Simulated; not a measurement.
Crystal: Nb2SnC.

```
Sn Nb C
1.0
     3.28321    0.00000    0.00000
    -1.64160    2.84334    0.00000
     0.00000    0.00000   13.76861
Sn Nb C
2 4 2
Direct
  0.66667 0.33333 0.25000
  0.33333 0.66667 0.75000
  0.66667 0.33333 0.91668
  0.66667 0.33333 0.58332
  0.33333 0.66667 0.41668
  0.33333 0.66667 0.08332
  0.00000 0.00000 0.50000
  0.00000 0.00000 0.00000
```

The cell comes from a database or a generator and needn't be the stable form of this composition.

| Quantity | Value |
| --- | --- |
| Program | unnamed code |
| Task | relaxation of cell and atoms |
| Functional | r2SCAN |
| Potentials or basis | built-in PAW |
| Cutoff | 500 eV (not typed: the program's choice for these potentials) |
| k mesh | 9 × 9 × 2 |
| Occupations | fermi-dirac, width 0.05 eV |
| Spin | no spin polarisation |

At the start: volume 16.07 Å³/atom.

**Question.** Where does the relaxation end?

**Answer.** It ends after 5 steps and the volume is 15.93 Å³/atom (-0.9 %); space group P6_3/mmc (No. 194, to 0.05 Å).

The path:
| step | energy change (eV) | largest force (eV/Å) | volume (Å³) |
| --- | --- | --- | --- |
| 1 | 0.0000 | 0.3715 | 128.53 |
| 2 | -0.0147 | 0.1769 | 126.44 |
| 3 | -0.0206 | 0.0398 | 127.81 |
| 4 | -0.0216 | 0.0068 | 127.42 |
| 5 | -0.0212 | 0.0070 | 127.42 |

Final structure:
```xyz
8
Lattice="3.2664 0.0000 0.0000 -1.6332 2.8288 0.0000 0.0000 0.0000 13.7901" Properties=species:S:1:pos:R:3 pbc="T T T"
Sn    1.6332    0.9429    3.4475
Sn    0.0000    1.8859   10.3426
Nb    1.6332    0.9429   12.6562
Nb    1.6332    0.9429    8.0290
Nb    0.0000    1.8859    5.7611
Nb    0.0000    1.8859    1.1340
C     0.0000    0.0000    6.8951
C     0.0000    0.0000    0.0000
```

Caveat: the plane-wave basis is chosen anew once the cell has moved, so the energies of steps on either side of that aren't comparable; the PAW data sets come from PBE, with cores solved anew for the run's functional, which leaves a small shift of forces and pressure.

The r2SCAN cell relaxation behind this (8 atoms in its input) took 73 s of wall time on 4 threads of Intel Xeon at 2.5 GHz (Skylake/Cascade Lake), with a peak memory of 0.88 GiB. The command was `dft run input.yaml --threads 4 --pin off --max-ram 11264MiB --backend cpu --events-out ev --progress --plain --runs-dir out`. The host was shared with other jobs. The program was a development build.
